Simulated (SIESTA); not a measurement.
Crystal: Al2O3.

```
Al O
1.0
     1.50084    0.86651    5.76671
    -1.50084    0.86651    5.76671
     0.00000   -1.73302    5.76671
Al O
2 3
Direct
  0.30674 0.30674 0.30674
  0.80706 0.80706 0.80706
  0.19349 0.19349 0.19349
  0.41788 0.41788 0.41788
  0.97183 0.97183 0.97183
```

Measurements of this composition are mostly on another form, of space group No. 167.

Base run:

- Program: SIESTA 5.4.2
- Functional: LDA
- Potentials or basis: PseudoDojo 0.4 standard (LDA files)
- Basis: DZP (energy shift 0.003 Ry)
- Grid cutoff: 800 Ry
- Energy shift: 0.003 Ry
- k mesh: 10 × 10 × 10
- Occupations: fermi-dirac, width 0.05 eV
- Spin: no spin polarisation

Its results: band gap on the k mesh 4.33 eV, direct; pressure -2.8 GPa; largest force 0.107 eV/Å.

**Question.** The run is repeated on the same cell with these changes: functional from LDA to PBEsol; potentials or basis from PseudoDojo 0.4 standard (LDA files) to PseudoDojo 0.4 standard (PBEsol files). What comes out?

**Answer.** Band gap on the k mesh 4.25 eV, direct; pressure 4.2 GPa; largest force 0.178 eV/Å.

Caveats: the basis of atomic orbitals isn't converged, which shifts pressures, moduli and gaps.

A k mesh can miss the band edges.

Wall time of the runs with 5 atoms in the input: LDA single point, 12 min; PBEsol single point, 13 min. They ran on one thread of Intel Xeon 6975P-C (Granite Rapids). The times give a sense of scale, and aren't a controlled comparison. The hosts were shared with other jobs, which can slow a run.
